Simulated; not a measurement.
# BP at 35 GPa (stress–strain coefficients): relaxed-ion elastic tensor

Level of theory: DFT PBEsol, scalar-relativistic, plane waves, PAW. Cutoff 420 eV, 12×12×8 k-points (Γ-centred), Gaussian smearing of 0.01 eV. No spin polarisation.

The cell, relaxed at 35 GPa:
```xyz
4
Lattice="3.0172 0.0000 0.0000 -1.5086 2.6130 0.0000 0.0000 0.0000 5.0189" Properties=species:S:1:pos:R:3 pbc="T T T"
B     1.5086    0.8710    2.5147
B     0.0000    1.7420    0.0052
P     1.5086    0.8710    4.3864
P     0.0000    1.7420    1.8769
```

Other phases may be more stable at this pressure. The bands were filled as in an insulator; under compression the gap may have closed between mesh points.

(1) Give the relaxed-ion elastic constants (GPa, Voigt order xx yy zz yz xz xy, on the axes of the cell above).

(2) Is the crystal stable against homogeneous strain?

(3) And the moduli of a polycrystal (Hill averages)?

Results:

(1)
```
586.1 163.0 111.2   0.0   0.0   0.0
163.0 586.1 111.2   0.0   0.0   0.0
111.7 111.7 676.3   0.0   0.0   0.0
  0.0   0.0   0.0 145.8   0.0   0.0
  0.0   0.0   0.0   0.0 145.8   0.0
  0.0   0.0   0.0   0.0   0.0 211.6
```

(2) Yes: the least eigenvalue of the tensor is 145.8 GPa.

(3) B = 291 GPa, G = 192 GPa, E = 473 GPa, ν = 0.23.

This wurtzite form isn't the usual stable structure of the compound at low pressure.

Cost: 1 run of about 3.4 core-minutes, on Intel Xeon Platinum 8488C (Sapphire Rapids) (shared hosts).